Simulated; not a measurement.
Runs of the program on CuNiAu. The structure is trigonal, space group P3m1 (No. 156). The conventional cell has a = 2.746 Å, b = 2.746 Å, c = 6.341 Å, α = 90.00°, β = 90.00°, γ = 120.00°. Au (site symmetry 3m) has 3 Ni at 2.71 Å and 3 Cu at 2.74 Å and 6 Au at 2.75 Å as nearest neighbours. Around Cu (site symmetry 3m) lie 3 Ni at 2.48 Å and 3 Au at 2.74 Å and 6 Cu at 2.75 Å. Ni (site symmetry 3m) has 3 Cu at 2.48 Å and 3 Au at 2.71 Å and 6 Ni at 2.75 Å as nearest neighbours. The cell comes from a database or a generator and needn't be the stable form of this composition.

```csv
level,pressure (GPa),moment (μB),largest force (eV/Å)
PBEsol,(b),0.00,0.04
PBE,1.1,0.00,0.03
r2SCAN,-2.9,0.64,0.05
LDA,(a),0.00,0.05
```

Alike in all rows: task band structure; potentials or basis all-electron LAPW, scalar-relativistic; spin collinear, ferromagnetic start; cell as given; k mesh 11 × 11 × 4; cutoff (eV) 292; smearing fermi-dirac 0.05 eV; basis error allowed 0.002 eV/atom.

Fill in the values left out.

(a) -12.6; (b) -7.2.

Caveats: the starting moments weren't kept (some runs).

Wall time of the runs with 3 atoms in the input: LDA band structure, 20 s; PBEsol band structure, 21 s; PBE band structure, 21 s; r2SCAN band structure, 36 s. They ran on 4 threads of AMD EPYC 9R45 (Zen 5). This isn't a like-for-like benchmark. The hosts were shared, so the times are rough. The program was a development build.
